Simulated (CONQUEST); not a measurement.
Sr3SnO:

```xyz
5
Lattice="5.1200 0.0000 0.0000 0.0000 5.1200 0.0000 0.0000 0.0000 5.1200" Properties=species:S:1:pos:R:3 pbc="T T T"
Sn    0.0000    0.0000    0.0000
Sr    0.0000    2.5600    2.5600
Sr    2.5600    0.0000    2.5600
Sr    2.5600    2.5600    0.0000
O     2.5600    2.5600    2.5600
```

```yaml
Program: CONQUEST 1.3
Task: single point
Functional: PBE
Potentials_or_basis: PseudoDojo NC PBE, SZ, grid cutoff 150 Ha
k_mesh: 5 × 5 × 5
Occupations: fermi-dirac, width 0.05 eV
Spin: no spin polarisation
```

On this cell: pressure 12.5 GPa; largest force zero by symmetry; band gap on the k mesh 0.71 eV, direct.

The same run follows on a disturbed copy (atoms moved at random, drawn with an rms of 0.05 Å):

```
CELL_PARAMETERS angstrom
5.12000 0.00000 0.00000
0.00000 5.12000 0.00000
0.00000 0.00000 5.12000
ATOMIC_POSITIONS crystal
Sn 0.98282 0.00305 0.00056
Sr 0.99869 0.50571 0.49190
Sr 0.49873 0.99340 0.49967
Sr 0.50116 0.49662 0.99930
O 0.50031 0.50522 0.49605
```

Q: What changes?

A: The energy moves by +8.5 meV/atom; pressure 12.6 GPa; largest force 0.723 eV/Å; band gap on the k mesh 0.72 eV, direct.

Forces in eV/Å, atoms in the order of the input:
```
Sn   0.380 -0.056 -0.088
Sr   0.018 -0.232  0.178
Sr  -0.097  0.715  0.038
Sr  -0.143 -0.062 -0.243
O   -0.160 -0.394  0.133
```

Stress tensor (GPa, compression positive):
```
12.58 -0.03  0.01
-0.03 12.73  0.01
 0.01  0.01 12.52
```

Caveats: the atomic basis is small; spin-orbit coupling is left out, which moves the levels of the heavy elements; an odd mesh through Γ misses points on the zone boundary, where band edges often lie; the basis of atomic orbitals isn't converged, which shifts pressures, moduli and gaps.

Of two timed runs behind this (PBE single point), the shorter took 25 s of wall time and the longer 34 s, on one thread of Intel Xeon 6975P-C (Granite Rapids) or Intel Xeon Platinum 8488C (Sapphire Rapids). Launch command: `Conquest`. The hosts were shared with other jobs.
